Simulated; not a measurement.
## NaNiO2: the effect of functional

The system is NaNiO2.

```
Ni Na O
1.0
     1.47259    0.85020    5.17285
    -1.47259    0.85020    5.17285
     0.00000   -1.70040    5.17285
Ni Na O
1 1 2
Direct
  0.00000 0.00000 0.00000
  0.50000 0.50000 0.50000
  0.73103 0.73103 0.73103
  0.26897 0.26897 0.26897
```

Measurements of this composition are mostly on another form, of space group No. 12.

Alike in all runs:

```yaml
Program: an electronic-structure code
Task: band structure
Potentials_or_basis: all-electron LAPW, scalar-relativistic
Cutoff: 395 eV (chosen from the basis error)
Basis_error_allowed: 0.002 eV/atom
k_mesh: 10 × 10 × 10
Occupations: fermi-dirac, width 0.05 eV
Spin: collinear spin, ferromagnetic start
Starting_moments: "[1.0, 0.0, 0.0, 0.0] μB"
```

**Question.** One run gave: pressure -1.2 GPa; largest force 0.32 eV/Å. Which functional did it use?
A. LDA
B. PBEsol
C. r2SCAN

**Answer.** B.

| functional | pressure (GPa) | largest force (eV/Å) |
| --- | --- | --- |
| PBEsol | -1.2 | 0.32 |
| LDA | -7.9 | 0.53 |
| r2SCAN | 0.1 | 0.03 |

Caveats: a cell with one magnetic atom can't hold antiferromagnetic order, which such compounds often take.

Wall times with 4 atoms in the input: LDA band structure, 37 s; PBEsol band structure, 38 s; r2SCAN band structure, 48 s. They ran on 4 threads of Arm Neoverse V2. The times give a sense of scale, and aren't a controlled comparison. The hosts were shared, so the times are rough. The program was a development build.
